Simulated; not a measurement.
The system is CaF3.

```
Ca F
1.0
    -1.89941    1.89941    3.22268
     1.89941   -1.89941    3.22268
     1.89941    1.89941   -3.22268
Ca F
1 3
Direct
  0.00000 0.00000 0.00000
  0.50000 0.50000 0.00000
  0.25000 0.75000 0.50000
  0.75000 0.25000 0.50000
```

The cell comes from a database or a generator and needn't be the stable form of this composition.

Base run:

```yaml
Program: an electronic-structure code
Functional: PBEsol
Potentials_or_basis: built-in PAW
Cutoff: 420 eV
Density_cutoff: 1680 eV
k_mesh: 10 × 10 × 10
Occupations: fermi-dirac, width 0.05 eV
Spin: no spin polarisation
```

Its results: band gap on the k mesh none (metal or under the smearing width); pressure -3.6 GPa.

Task: The run is repeated on the same cell with these changes: functional from PBEsol to r2SCAN; cutoff from 420 eV to 500 eV; density cutoff from 1680 eV to 2000 eV. What comes out?

Result: Band gap on the k mesh none (metal or under the smearing width); pressure -3.1 GPa.

Caveats: an odd number of electrons without spin polarisation forces a metal; a magnetic or distorted state may lie lower; the PAW data sets come from PBE, with cores solved anew for the run's functional, which leaves a small shift of forces and pressure.

Not every run made on this cell is shown here.

Wall times with 4 atoms in the input: r2SCAN band structure, 13 s on 2 threads of Arm Neoverse V2; PBEsol band structure, 15 s on one thread of Intel Xeon at 2.3 GHz. Launch command of the longer: `dft run input.yaml --threads 1 --pin off --max-ram 3584MiB --backend cpu --events-out ev --progress --plain --runs-dir out`. This isn't a like-for-like benchmark. The hosts were shared, and the program was a development build.
